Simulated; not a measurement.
# MnO (Fm-3m): equation of state

Aim: energy against volume of MnO in PBEsol, for its equilibrium volume and stiffness.

Program: an electronic-structure code. These are calculated values, not measurements. Logs are shortened: lines on timing, memory, paths and dates and some standing lists are left out, and cuts for length are marked.

## (1) The structure

Symmetry: Fm-3m, No. 225, cubic system. Conventional cell: a = 4.448 Å, b = 4.448 Å, c = 4.448 Å, α = 90.00°, β = 90.00°, γ = 90.00°. Around Mn (site symmetry m-3m) lie 6 O at 2.22 Å. Around O (site symmetry m-3m) lie 6 Mn at 2.22 Å.

The cell is a database's computed one.

## (2) Equation of state, PBEsol, collinear spin, ferromagnetic start

Potentials or basis: all-electron LAPW, scalar-relativistic.

No new run: the results of the series are fitted here.

Results:

* Equilibrium volume: 9.74 Å³/atom (rough: see the caveat)
* Bulk modulus: 17.9 GPa (rough)

Energy against volume, from the lowest point:
| volume (Å³/atom) | energy (meV/atom) |
| --- | --- |
| 10.339 | 0.00 |
| 10.559 | 4.25 |
| 10.779 | 11.12 |
| 10.999 | 19.90 |
| 11.219 | 31.09 |
| 11.439 | 45.21 |
| 11.659 | 61.71 |

Caveat: the fit is doubtful: noisy points or a state that changes with volume; the minimum lies near or beyond the end of the volumes run.

Time and hardware: a run of the PBEsol equation of state behind this (2 atoms in its input) took 73 s (wall time) on 2 threads of AMD EPYC 7R13 (Zen 3). The host was shared, and the program was a development build.
